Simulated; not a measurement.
## CeNiAs

Computed with an electronic-structure code (plane waves, PAW, 420 eV cutoff): PBE+U (U_eff = 5 eV on Ce 4f), scalar-relativistic, collinear spin, 8×8×8 k-mesh, Gaussian smearing of 0.05 eV. The datasets are the program's generated set soft_2.

```
CELL_PARAMETERS angstrom
4.15784 0.00000 0.00000
-2.07892 3.60079 0.00000
0.00000 0.00000 4.11595
ATOMIC_POSITIONS crystal
As 0.00000 0.00000 0.49830
Ce 0.66667 0.33333 0.99918
Ni 0.33333 0.66667 0.50252
```

The chain of runs began from a structure of the Materials Project database, expanded in volume; all values here are this work's own. Such entries can be computed or ordered models and not known phases.

Magnetic state: ferromagnetic, site spin moments Ce 1.04 μB.

Cell and atoms are those of this level's equilibrium.

Path: Γ–M–K–Γ–A–L–H–A | L–M | H–K, with Γ = (0.000, 0.000, 0.000), M = (0.500, 0.000, 0.000), K = (0.333, 0.333, 0.000), A = (0.000, 0.000, 0.500), L = (0.500, 0.000, 0.500), H = (0.333, 0.333, 0.500) in reciprocal vectors of the calculation's cell.

Task: Is it a metal or an insulator, and if it has a gap, where are the band edges on this path?

Result: A metal: bands cross the Fermi level.

Bands as a text map, energy in eV from the Fermi level (dashes), each leg drawn with the same width, + spin up, o spin down, # both:
```
  5.57 |          #+    +o         + +   #     +##+o #  +    # +o  +## o#  
  5.14 |        o#+      +          +   #  ooooo+  +   # +ooooo +    o#+   
  4.71 |oooooo###+       ##ooo##oo    #  o######oooo#o#   ##+++oo##oo#     
  4.29 |#########oooooooo#####oo#oooooo###o###########oooo###oo######o#oooo
  3.86 |oo##########ooo##o##ooooo#ooo###o##oooooooooo####oooo###o##o####ooo
  3.43 |############################################################oooo###
  3.00 |#######+######+#++#####++o+######+###########+######+++++++##+###++
  2.57 |+++##+#oo++##+#  o##+++# +##o+####+++++++++++#+#+o++#   ooo+++++###
  2.14 |  #++  ++#  +##oo#++    ###+###+              ####   ###+++      ##
  1.71 | #        #oo# ##+  # o# #####                  o#                 
  1.29 |#          ##  ##    #+  +    o                 +                  
  0.86 |         o#  ##  #o     # o##o+o               # #              o##
  0.43 |o########+        +##o## #+  # +o      ooooo  # #   ooo####ooo##+  
  0.00 |####--------####---o#####-----#-+######+++++o#-#--##+++----+++---##
 -0.43 | ## ########    # #+#         ##            + ##     +#####    ##  
 -0.86 |##### #####+    ######++       ###############    ###o ########    
 -1.29 |    ##     #######    oo###############################    ########
 -1.71 |#################o#################################################
 -2.14 |  ############ #####                                   ####        
 -2.57 |##+++#####+++++++#++####+++++++++++++++#####+++++++++++######++++++
 -3.00 |++ ###+############ ++++o         ##### ######    #################
 -3.43 |###        #o  o+  #####################    #########         +#   
 -3.86 |  #         +# +   #     +o    ##+            #+                #o 
 -4.29 |   #         o#   #       +#o##  ####        # ##o##            o##
 -4.71 |    #      o#+ ###          +        ##o    #    +  ##        ##+  
 -5.14 |     ######+                           +####          ########     
 -5.57 |                                                                   
 -6.00 |                                                                   
        Γ      M      K      Γ      A      L      H      AL       MH      K
```

With a Hubbard U or exact exchange the result depends on the state in which the open shell ends, and a lower one can't be excluded. No spin–orbit coupling, a notable omission for heavy elements. Site moments are of spin, integrated over atomic spheres. The moments were started parallel, and the real magnetic order may be another.

The state of the open shells isn't shown to be the lowest, and forces and pressures are less sure for it.

Run time: the run behind this (3 atoms in its input, 2 SCF iterations) took 1.7 min on 2 threads of Arm Neoverse V1, with a peak memory of 1 GiB. The command was `dft run input.yaml --threads 2 --pin off --max-ram 2662MiB --backend cpu --events-out ev --progress --plain --runs-dir out`. The host was shared, so the time is rough. The program was a development build.
